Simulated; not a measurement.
# KF: convergence with the k mesh

How much do the results for KF depend on the k mesh?

Method: DFT r²SCAN, with the methods named in each step.

**1. The structure to begin with**

The structure is cubic, space group Fm-3m (No. 225). The conventional cell has a = 5.309 Å, b = 5.309 Å, c = 5.309 Å, α = 90.00°, β = 90.00°, γ = 90.00°. K (site symmetry m-3m) has 6 F at 2.65 Å as nearest neighbours. F (site symmetry m-3m) has 6 K at 2.65 Å as nearest neighbours.

As a file:

```
CELL_PARAMETERS angstrom
0.00000 2.65441 2.65441
2.65441 0.00000 2.65441
2.65441 2.65441 0.00000
ATOMIC_POSITIONS crystal
K 0.00000 0.00000 0.00000
F 0.50000 0.50000 0.50000
```

Structure from a Materials Project entry, not relaxed further.

Atoms are numbered in the order of the input: K1, F2.

**2. With k mesh [3, 3, 3]**

Contents of input.yaml:

```yaml
crystal:
  lattice:
    - [0.0, 2.654413405, 2.654413405]
    - [2.654413405, 0.0, 2.654413405]
    - [2.654413405, 2.654413405, 0.0]
  atoms:
    - { symbol: K, position: [0.0, 0.0, 0.0] }
    - { symbol: F, position: [0.5, 0.5, 0.5] }
kpoints:
  mp_grid: { grid: [3, 3, 3] }
scf:
  occupations: { method: fermi_dirac, width: 0.02 }
hamiltonian:
  xc: r2scan
  pseudopotentials: { kind: all_electron, lapw: { basis_error: 0.00025 } }
output:
  forces: true
  stress: true
  eigenvalues: true
```

What it wrote, shortened:

```text
LAPW: plane waves up to 7.969 Å⁻¹, error target 2.5e-4 eV per atom; small_component_spin mean_spin; F in spheres of 1.316 Å, 7 of its electrons in bands, Dirac shells []; K in spheres of 1.338 Å, 17 of its electrons in bands, Dirac shells []
[...]
Pseudopotentials: kind: all_electron
Pseudopotential: K, LAPW, valence charge 17, Koelling and Harmon's equation, gaussian nucleus
Pseudopotential: F, LAPW, valence charge 7, Koelling and Harmon's equation, gaussian nucleus
Functional definition: r2SCAN
[...]
Crystal: 2 atoms, lattice volume = 37.406 Å³
Basis set: ecut = 241.9411979738069 eV, 331 PW (Γ), exchange–correlation at level 3
Bands: 16, of which v1, the nominal top of the filled ones, is band 12 counted from 1 (11 counted from 0)
Symmetry: 48 space group operations
Space group: Fm-3m (ITA 225), of the structure as read, at distance tolerance 3.3e-5 Å
k-points: 4 of 27
[...]
SCF iter   1: F=—  HF=-19114.226012 eV  |F-HF|=—  |Δ(HF+E_count)|=         —  Δρ=3.83e-2  dr2=8.88e-1  dr2_τ=4.10e-1  ethr=3.70e-3  ⟨swp⟩=2.0  Hψ=398  notcnv=0
[...]
the basis was enlarged: its passes take 1.6 MiB over the memory plan, 1 of 1 planned eigensolver slots
[...]
SCF iter   8: F=-19112.864459 eV  HF=-19112.864459 eV  |F-HF|=2.52e-9  |Δ(HF+E_count)|=   3.34e-8  Δρ=1.52e-6  dr2=1.31e-9  dr2_τ=2.99e-10  ethr=3.56e-10  ⟨swp⟩=2.0  Hψ=196  notcnv=0
[...]
SCF converged after 8 iterations
Free energy (F): -19112.864459 eV
[...]
E sigma→0 (E₀):  -19112.864459 eV
Fermi energy:    4.892592 eV
[...]
--- Forces (eV/Å), atoms counted from 1 ---
  atom   1  K     -0.00000000    -0.00000000     0.00000000
  atom   2  F      0.00000000    -0.00000000    -0.00000000
[...]
--- Stress (GPa, compression-positive) ---
        0.181635       0.000000      -0.000000
        0.000000       0.181635       0.000000
       -0.000000       0.000000       0.181635
  P = ⅓ Tr σ = 0.1816 GPa (1.816 kbar)
--- Band table (eV) ---
  k-point 0: bands = ["-348.0800", "-272.4893", "-272.4893", "-272.4893", "-25.6111", "-18.3940", "-8.0708", "-8.0708", "-8.0708", "1.4096", "1.4096", "1.4096", "8.3478", "12.9235", "12.9235", "12.9235"]
[...]
```

Wall time 4.5 s (1 thread, shared host).

This run gives: pressure 0.18 GPa; gap on the k mesh 6.94 eV (an odd mesh misses the zone boundary).

**3. With k mesh [3, 3, 3], PAW files**

input.yaml, as its differences from that of step 2:

```diff
@@ -14,3 +14,3 @@
   xc: r2scan
-  pseudopotentials: { kind: all_electron, lapw: { basis_error: 0.00025 } }
+  pseudopotentials: { kind: paw }
 output:
@@ -19 +19,2 @@
   eigenvalues: true
+  efg: { contact_densities: true }
```

What it wrote, shortened:

```text
[...]
Pseudopotentials: kind: paw
Pseudopotential: K, paw, valence charge 9, recommended cutoff 500 eV (meta_gga)
Pseudopotential: F, paw, valence charge 7, recommended cutoff 500 eV (meta_gga)
Functional definition: r2SCAN
[...]
Crystal: 2 atoms, lattice volume = 37.406 Å³
Basis set: ecut = 500 eV, 941 PW (Γ), exchange–correlation on 120×120×120 points (64 copies of the dense FFT grid, shifted against one another)
Bands: 12, of which v1, the nominal top of the filled ones, is band 8 counted from 1 (7 counted from 0)
Symmetry: 48 space group operations
Space group: Fm-3m (ITA 225), of the structure as read, at distance tolerance 3.3e-5 Å
k-points: 4 of 27
[...]
SCF iter   1: F=—  HF=-2355.151580 eV  |F-HF|=—  |Δ(HF+E_count)|=         —  Δρ=7.57e-3  dr2=1.98e-2  dr2_τ=2.79e-2  ethr=1.77e-3  ⟨swp⟩=5.8  Hψ=303  notcnv=0
[...]
E sigma→0 (E₀):  -2355.190875 eV
Fermi energy:    4.534733 eV
[...]
--- Forces (eV/Å), atoms counted from 1 ---
  atom   1  K     -0.00000000     0.00000000     0.00000000
  atom   2  F      0.00000000    -0.00000000    -0.00000000
[...]
--- Stress (GPa, compression-positive) ---
        0.193819       0.000000       0.000000
        0.000000       0.193819       0.000000
        0.000000       0.000000       0.193819
  P = ⅓ Tr σ = 0.1938 GPa (1.938 kbar)
--- PAW observables at the nuclei: V_zz in 10²¹ V/m², potentials from the cell's mean, atoms counted from 1 ---
  atom   1  K  V_zz =    +0.000000   η = 0.0000   by run symmetry: forbidden
            electrostatic potential = -2064.002965 V   contact ρ = 34723.119366 e/Å³
  atom   2  F  V_zz =    +0.000000   η = 0.0000   by run symmetry: forbidden
            electrostatic potential = -736.942566 V   contact ρ = 3119.759061 e/Å³
--- Band table (eV) ---
  k-point 0: bands = ["-25.9351", "-18.7460", "-8.4022", "-8.4022", "-8.4022", "1.0533", "1.0533", "1.0533", "7.9882", "12.5645", "12.5645", "12.5645"]
[...]
```

It took 2.4 s on 1 thread, shared host.

This run gives: pressure 0.19 GPa; gap on the k mesh 6.93 eV (an odd mesh misses the zone boundary).

**4. With k mesh [4, 4, 4]**

input.yaml, as its differences from that of step 3:

```diff
@@ -9,3 +9,3 @@
 kpoints:
-  mp_grid: { grid: [3, 3, 3] }
+  mp_grid: { grid: [4, 4, 4] }
 scf:
@@ -14,3 +14,3 @@
   xc: r2scan
-  pseudopotentials: { kind: paw }
+  pseudopotentials: { kind: all_electron, lapw: { basis_error: 0.00025 } }
 output:
@@ -19,2 +19 @@
   eigenvalues: true
-  efg: { contact_densities: true }
```

What it wrote, shortened:

```text
LAPW: plane waves up to 7.969 Å⁻¹, error target 2.5e-4 eV per atom; small_component_spin mean_spin; F in spheres of 1.316 Å, 7 of its electrons in bands, Dirac shells []; K in spheres of 1.338 Å, 17 of its electrons in bands, Dirac shells []
[...]
Pseudopotentials: kind: all_electron
Pseudopotential: K, LAPW, valence charge 17, Koelling and Harmon's equation, gaussian nucleus
Pseudopotential: F, LAPW, valence charge 7, Koelling and Harmon's equation, gaussian nucleus
Functional definition: r2SCAN
[...]
Crystal: 2 atoms, lattice volume = 37.406 Å³
Basis set: ecut = 241.9411979738069 eV, 331 PW (Γ), exchange–correlation at level 3
Bands: 16, of which v1, the nominal top of the filled ones, is band 12 counted from 1 (11 counted from 0)
Symmetry: 48 space group operations
Space group: Fm-3m (ITA 225), of the structure as read, at distance tolerance 3.3e-5 Å
k-points: 8 of 64
[...]
SCF iter   8: F=-19112.865153 eV  HF=-19112.865153 eV  |F-HF|=2.63e-9  |Δ(HF+E_count)|=   3.63e-8  Δρ=1.53e-6  dr2=1.32e-9  dr2_τ=3.12e-10  ethr=3.63e-10  ⟨swp⟩=2.1  Hψ=393  notcnv=0
[...]
SCF converged after 8 iterations
Free energy (F): -19112.865153 eV
[...]
E sigma→0 (E₀):  -19112.865153 eV
Fermi energy:    4.893673 eV
[...]
--- Forces (eV/Å), atoms counted from 1 ---
  atom   1  K     -0.00000000    -0.00000000     0.00000000
  atom   2  F      0.00000000    -0.00000000     0.00000000
[...]
--- Stress (GPa, compression-positive) ---
        0.176137      -0.000000       0.000000
       -0.000000       0.176137       0.000000
        0.000000       0.000000       0.176137
  P = ⅓ Tr σ = 0.1761 GPa (1.761 kbar)
--- Band table (eV; the first three rows and the last of 8) ---
  k-point 0: bands = ["-348.0797", "-272.4891", "-272.4891", "-272.4891", "-25.6109", "-18.3959", "-8.0706", "-8.0706", "-8.0706", "1.4079", "1.4079", "1.4079", "8.3473", "12.9234", "12.9234", "12.9234"]
[...]
```

It took 5.1 s on 1 thread, shared host.

This run gives: pressure 0.18 GPa; gap on the k mesh 6.94 eV.

**5. With k mesh [4, 4, 4], PAW files**

input.yaml, as its differences from that of step 4:

```diff
@@ -14,3 +14,3 @@
   xc: r2scan
-  pseudopotentials: { kind: all_electron, lapw: { basis_error: 0.00025 } }
+  pseudopotentials: { kind: paw }
 output:
@@ -19 +19,2 @@
   eigenvalues: true
+  efg: { contact_densities: true }
```

What it wrote, shortened:

```text
[...]
Pseudopotentials: kind: paw
Pseudopotential: K, paw, valence charge 9, recommended cutoff 500 eV (meta_gga)
Pseudopotential: F, paw, valence charge 7, recommended cutoff 500 eV (meta_gga)
Functional definition: r2SCAN
[...]
Crystal: 2 atoms, lattice volume = 37.406 Å³
Basis set: ecut = 500 eV, 941 PW (Γ), exchange–correlation on 120×120×120 points (64 copies of the dense FFT grid, shifted against one another)
Bands: 12, of which v1, the nominal top of the filled ones, is band 8 counted from 1 (7 counted from 0)
Symmetry: 48 space group operations
Space group: Fm-3m (ITA 225), of the structure as read, at distance tolerance 3.3e-5 Å
k-points: 8 of 64
[...]
SCF iter   1: F=—  HF=-2355.152165 eV  |F-HF|=—  |Δ(HF+E_count)|=         —  Δρ=7.56e-3  dr2=1.97e-2  dr2_τ=2.79e-2  ethr=1.77e-3  ⟨swp⟩=6.2  Hψ=637  notcnv=0
[...]
Fermi energy:    4.535849 eV
[...]
--- Forces (eV/Å), atoms counted from 1 ---
  atom   1  K     -0.00000000     0.00000000     0.00000000
  atom   2  F      0.00000000    -0.00000000    -0.00000000
[...]
--- Stress (GPa, compression-positive) ---
        0.188763      -0.000000       0.000000
       -0.000000       0.188763      -0.000000
        0.000000      -0.000000       0.188763
  P = ⅓ Tr σ = 0.1888 GPa (1.888 kbar)
--- PAW observables at the nuclei: V_zz in 10²¹ V/m², potentials from the cell's mean, atoms counted from 1 ---
  atom   1  K  V_zz =    +0.000000   η = 0.0000   by run symmetry: forbidden
            electrostatic potential = -2064.003257 V   contact ρ = 34723.130403 e/Å³
  atom   2  F  V_zz =    -0.000000   η = 0.0000   by run symmetry: forbidden
            electrostatic potential = -736.939745 V   contact ρ = 3119.766766 e/Å³
--- Band table (eV; the first three rows and the last of 8) ---
  k-point 0: bands = ["-25.9350", "-18.7479", "-8.4020", "-8.4020", "-8.4020", "1.0515", "1.0515", "1.0515", "7.9877", "12.5644", "12.5644", "12.5644"]
[...]
```

Wall time 2.6 s (1 thread, shared host).

Read from it: pressure 0.19 GPa; gap on the k mesh 6.94 eV.

**6. With k mesh [7, 7, 7]**

input.yaml, as its differences from that of step 5:

```diff
@@ -9,3 +9,3 @@
 kpoints:
-  mp_grid: { grid: [4, 4, 4] }
+  mp_grid: { grid: [7, 7, 7] }
 scf:
@@ -14,3 +14,3 @@
   xc: r2scan
-  pseudopotentials: { kind: paw }
+  pseudopotentials: { kind: all_electron, lapw: { basis_error: 0.00025 } }
 output:
@@ -19,2 +19 @@
   eigenvalues: true
-  efg: { contact_densities: true }
```

What it wrote, shortened:

```text
LAPW: plane waves up to 7.969 Å⁻¹, error target 2.5e-4 eV per atom; small_component_spin mean_spin; F in spheres of 1.316 Å, 7 of its electrons in bands, Dirac shells []; K in spheres of 1.338 Å, 17 of its electrons in bands, Dirac shells []
[...]
Pseudopotentials: kind: all_electron
Pseudopotential: K, LAPW, valence charge 17, Koelling and Harmon's equation, gaussian nucleus
Pseudopotential: F, LAPW, valence charge 7, Koelling and Harmon's equation, gaussian nucleus
Functional definition: r2SCAN
[...]
Crystal: 2 atoms, lattice volume = 37.406 Å³
Basis set: ecut = 241.9411979738069 eV, 331 PW (Γ), exchange–correlation at level 3
Bands: 16, of which v1, the nominal top of the filled ones, is band 12 counted from 1 (11 counted from 0)
Symmetry: 48 space group operations
Space group: Fm-3m (ITA 225), of the structure as read, at distance tolerance 3.3e-5 Å
k-points: 20 of 343
[...]
SCF iter   8: F=-19112.865203 eV  HF=-19112.865203 eV  |F-HF|=2.66e-9  |Δ(HF+E_count)|=   3.58e-8  Δρ=1.54e-6  dr2=1.35e-9  dr2_τ=3.12e-10  ethr=3.69e-10  ⟨swp⟩=2.0  Hψ=981  notcnv=0
[...]
SCF converged after 8 iterations
Free energy (F): -19112.865203 eV
[...]
E sigma→0 (E₀):  -19112.865203 eV
Fermi energy:    4.902293 eV
[...]
--- Forces (eV/Å), atoms counted from 1 ---
  atom   1  K     -0.00000000    -0.00000000     0.00000000
  atom   2  F      0.00000000    -0.00000000    -0.00000000
[...]
--- Stress (GPa, compression-positive) ---
        0.175585       0.000000      -0.000000
        0.000000       0.175585      -0.000000
       -0.000000      -0.000000       0.175585
  P = ⅓ Tr σ = 0.1756 GPa (1.756 kbar)
--- Band table (eV; the first three rows and the last of 20) ---
  k-point 0: bands = ["-348.0797", "-272.4891", "-272.4891", "-272.4891", "-25.6109", "-18.3960", "-8.0706", "-8.0706", "-8.0706", "1.4077", "1.4077", "1.4077", "8.3473", "12.9234", "12.9234", "12.9234"]
[...]
```

Run time: 6.9 s. Hardware: 1 thread, shared host.

Result: pressure 0.18 GPa; gap on the k mesh 6.94 eV (an odd mesh misses the zone boundary).

**7. With k mesh [7, 7, 7], PAW files**

input.yaml, as its differences from that of step 6:

```diff
@@ -14,3 +14,3 @@
   xc: r2scan
-  pseudopotentials: { kind: all_electron, lapw: { basis_error: 0.00025 } }
+  pseudopotentials: { kind: paw }
 output:
@@ -19 +19,2 @@
   eigenvalues: true
+  efg: { contact_densities: true }
```

What it wrote, shortened:

```text
[...]
Pseudopotentials: kind: paw
Pseudopotential: K, paw, valence charge 9, recommended cutoff 500 eV (meta_gga)
Pseudopotential: F, paw, valence charge 7, recommended cutoff 500 eV (meta_gga)
Functional definition: r2SCAN
[...]
Crystal: 2 atoms, lattice volume = 37.406 Å³
Basis set: ecut = 500 eV, 941 PW (Γ), exchange–correlation on 120×120×120 points (64 copies of the dense FFT grid, shifted against one another)
Bands: 12, of which v1, the nominal top of the filled ones, is band 8 counted from 1 (7 counted from 0)
Symmetry: 48 space group operations
Space group: Fm-3m (ITA 225), of the structure as read, at distance tolerance 3.3e-5 Å
k-points: 20 of 343
[...]
SCF iter   1: F=—  HF=-2355.152185 eV  |F-HF|=—  |Δ(HF+E_count)|=         —  Δρ=7.45e-3  dr2=1.92e-2  dr2_τ=2.77e-2  ethr=1.77e-3  ⟨swp⟩=6.4  Hψ=1631  notcnv=0
[...]
Fermi energy:    4.544484 eV
[...]
--- Forces (eV/Å), atoms counted from 1 ---
  atom   1  K     -0.00000000     0.00000000     0.00000000
  atom   2  F      0.00000000    -0.00000000     0.00000000
[...]
--- Stress (GPa, compression-positive) ---
        0.189664       0.000000      -0.000000
        0.000000       0.189664       0.000000
        0.000000      -0.000000       0.189664
  P = ⅓ Tr σ = 0.1897 GPa (1.897 kbar)
--- PAW observables at the nuclei: V_zz in 10²¹ V/m², potentials from the cell's mean, atoms counted from 1 ---
  atom   1  K  V_zz =    +0.000000   η = 0.0000   by run symmetry: forbidden
            electrostatic potential = -2064.003754 V   contact ρ = 34723.130626 e/Å³
  atom   2  F  V_zz =    +0.000000   η = 0.0000   by run symmetry: forbidden
            electrostatic potential = -736.940701 V   contact ρ = 3119.766918 e/Å³
--- Band table (eV; the first three rows and the last of 20) ---
  k-point 0: bands = ["-25.9350", "-18.7480", "-8.4020", "-8.4020", "-8.4020", "1.0514", "1.0514", "1.0514", "7.9877", "12.5644", "12.5644", "12.5644"]
[...]
```

Run time: 3.2 s. Hardware: 1 thread, shared host.

Result: pressure 0.19 GPa; gap on the k mesh 6.94 eV (an odd mesh misses the zone boundary).

**8. With k mesh [13, 13, 13]**

input.yaml, as its differences from that of step 7:

```diff
@@ -9,3 +9,3 @@
 kpoints:
-  mp_grid: { grid: [7, 7, 7] }
+  mp_grid: { grid: [13, 13, 13] }
 scf:
@@ -14,3 +14,3 @@
   xc: r2scan
-  pseudopotentials: { kind: paw }
+  pseudopotentials: { kind: all_electron, lapw: { basis_error: 0.00025 } }
 output:
@@ -19,2 +19 @@
   eigenvalues: true
-  efg: { contact_densities: true }
```

What it wrote, shortened:

```text
LAPW: plane waves up to 7.969 Å⁻¹, error target 2.5e-4 eV per atom; small_component_spin mean_spin; F in spheres of 1.316 Å, 7 of its electrons in bands, Dirac shells []; K in spheres of 1.338 Å, 17 of its electrons in bands, Dirac shells []
[...]
Pseudopotentials: kind: all_electron
Pseudopotential: K, LAPW, valence charge 17, Koelling and Harmon's equation, gaussian nucleus
Pseudopotential: F, LAPW, valence charge 7, Koelling and Harmon's equation, gaussian nucleus
Functional definition: r2SCAN
[...]
Crystal: 2 atoms, lattice volume = 37.406 Å³
Basis set: ecut = 241.9411979738069 eV, 331 PW (Γ), exchange–correlation at level 3
Bands: 16, of which v1, the nominal top of the filled ones, is band 12 counted from 1 (11 counted from 0)
Symmetry: 48 space group operations
Space group: Fm-3m (ITA 225), of the structure as read, at distance tolerance 3.3e-5 Å
k-points: 84 of 2197
[...]
SCF iter   8: F=-19112.865201 eV  HF=-19112.865201 eV  |F-HF|=2.64e-9  |Δ(HF+E_count)|=   3.58e-8  Δρ=1.54e-6  dr2=1.35e-9  dr2_τ=3.11e-10  ethr=3.68e-10  ⟨swp⟩=2.0  Hψ=4118  notcnv=0
[...]
SCF converged after 8 iterations
Free energy (F): -19112.865201 eV
[...]
E sigma→0 (E₀):  -19112.865201 eV
Fermi energy:    4.919136 eV
[...]
--- Forces (eV/Å), atoms counted from 1 ---
  atom   1  K     -0.00000000     0.00000000    -0.00000000
  atom   2  F      0.00000000     0.00000000     0.00000000
[...]
--- Stress (GPa, compression-positive) ---
        0.175592       0.000000      -0.000000
        0.000000       0.175592       0.000000
       -0.000000       0.000000       0.175592
  P = ⅓ Tr σ = 0.1756 GPa (1.756 kbar)
--- Band table (eV; the first three rows and the last of 84) ---
  k-point 0: bands = ["-348.0797", "-272.4891", "-272.4891", "-272.4891", "-25.6109", "-18.3960", "-8.0706", "-8.0706", "-8.0706", "1.4077", "1.4077", "1.4077", "8.3473", "12.9234", "12.9234", "12.9234"]
[...]
```

It took 16 s on 1 thread, shared host.

This run gives: pressure 0.18 GPa; gap on the k mesh 6.94 eV (an odd mesh misses the zone boundary).

**9. With k mesh [13, 13, 13], PAW files**

input.yaml, as its differences from that of step 8:

```diff
@@ -14,3 +14,3 @@
   xc: r2scan
-  pseudopotentials: { kind: all_electron, lapw: { basis_error: 0.00025 } }
+  pseudopotentials: { kind: paw }
 output:
@@ -19 +19,2 @@
   eigenvalues: true
+  efg: { contact_densities: true }
```

What it wrote, shortened:

```text
[...]
Pseudopotentials: kind: paw
Pseudopotential: K, paw, valence charge 9, recommended cutoff 500 eV (meta_gga)
Pseudopotential: F, paw, valence charge 7, recommended cutoff 500 eV (meta_gga)
Functional definition: r2SCAN
[...]
Crystal: 2 atoms, lattice volume = 37.406 Å³
Basis set: ecut = 500 eV, 941 PW (Γ), exchange–correlation on 120×120×120 points (64 copies of the dense FFT grid, shifted against one another)
Bands: 12, of which v1, the nominal top of the filled ones, is band 8 counted from 1 (7 counted from 0)
Symmetry: 48 space group operations
Space group: Fm-3m (ITA 225), of the structure as read, at distance tolerance 3.3e-5 Å
k-points: 84 of 2197
[...]
SCF iter   1: F=—  HF=-2355.152196 eV  |F-HF|=—  |Δ(HF+E_count)|=         —  Δρ=7.45e-3  dr2=1.92e-2  dr2_τ=2.77e-2  ethr=1.77e-3  ⟨swp⟩=6.5  Hψ=6946  notcnv=0
[...]
Fermi energy:    4.561323 eV
[...]
--- Forces (eV/Å), atoms counted from 1 ---
  atom   1  K     -0.00000000    -0.00000000     0.00000000
  atom   2  F      0.00000000     0.00000000     0.00000000
[...]
--- Stress (GPa, compression-positive) ---
        0.189629       0.000000      -0.000000
       -0.000000       0.189629      -0.000000
       -0.000000      -0.000000       0.189629
  P = ⅓ Tr σ = 0.1896 GPa (1.896 kbar)
--- PAW observables at the nuclei: V_zz in 10²¹ V/m², potentials from the cell's mean, atoms counted from 1 ---
  atom   1  K  V_zz =    -0.000000   η = 0.0000   by run symmetry: forbidden
            electrostatic potential = -2064.003769 V   contact ρ = 34723.130680 e/Å³
  atom   2  F  V_zz =    -0.000000   η = 0.0000   by run symmetry: forbidden
            electrostatic potential = -736.940618 V   contact ρ = 3119.766942 e/Å³
--- Band table (eV; the first three rows and the last of 84) ---
  k-point 0: bands = ["-25.9350", "-18.7480", "-8.4020", "-8.4020", "-8.4020", "1.0514", "1.0514", "1.0514", "7.9877", "12.5644", "12.5644", "12.5644"]
[...]
```

It took 6.3 s on 1 thread, shared host.

In short: pressure 0.19 GPa; gap on the k mesh 6.94 eV (an odd mesh misses the zone boundary).

**10. The sweep in one table**

| k mesh | energy from the last row of the method (meV/atom) | pressure (GPa) | gap on the k mesh (eV) | SCF cycles, all passes | time |
| --- | --- | --- | --- | --- | --- |
| 3×3×3, LAPW | 0.37 | 0.18 | 6.94 | 8 | 4.5 s |
| 3×3×3, PAW | 0.34 | 0.19 | 6.93 | 6 | 2.4 s |
| 4×4×4, LAPW | 0.02 | 0.18 | 6.94 | 8 | 5.1 s |
| 4×4×4, PAW | -0.02 | 0.19 | 6.94 | 6 | 2.6 s |
| 7×7×7, LAPW | 0.00 | 0.18 | 6.94 | 8 | 6.9 s |
| 7×7×7, PAW | 0.00 | 0.19 | 6.94 | 6 | 3.2 s |
| 13×13×13, LAPW | 0.00 | 0.18 | 6.94 | 8 | 16 s |
| 13×13×13, PAW | 0.00 | 0.19 | 6.94 | 6 | 6.3 s |

Energies are those extrapolated to zero smearing.

**11. Summary of results**

```
                              quantity         value
energy error of the loosest run (LAPW)  0.4 meV/atom
                within 1 meV/atom from  k mesh 3×3×3
          pressure, in all runs (LAPW)      0.18 GPa
               gap, in all runs (LAPW)       6.94 eV
```

At the loosest setting in the table the energy misses the tightest run by 0.4 meV/atom; all lie within 1 meV/atom of it. With a gap the mesh converges fast. The pressure spans 0.01 GPa (LAPW). The tightest run took 16 s against 4.5 s for the loosest.

These are semilocal Kohn-Sham gaps, which aren't the measured quantity. Such gaps usually fall short of the measured ones.
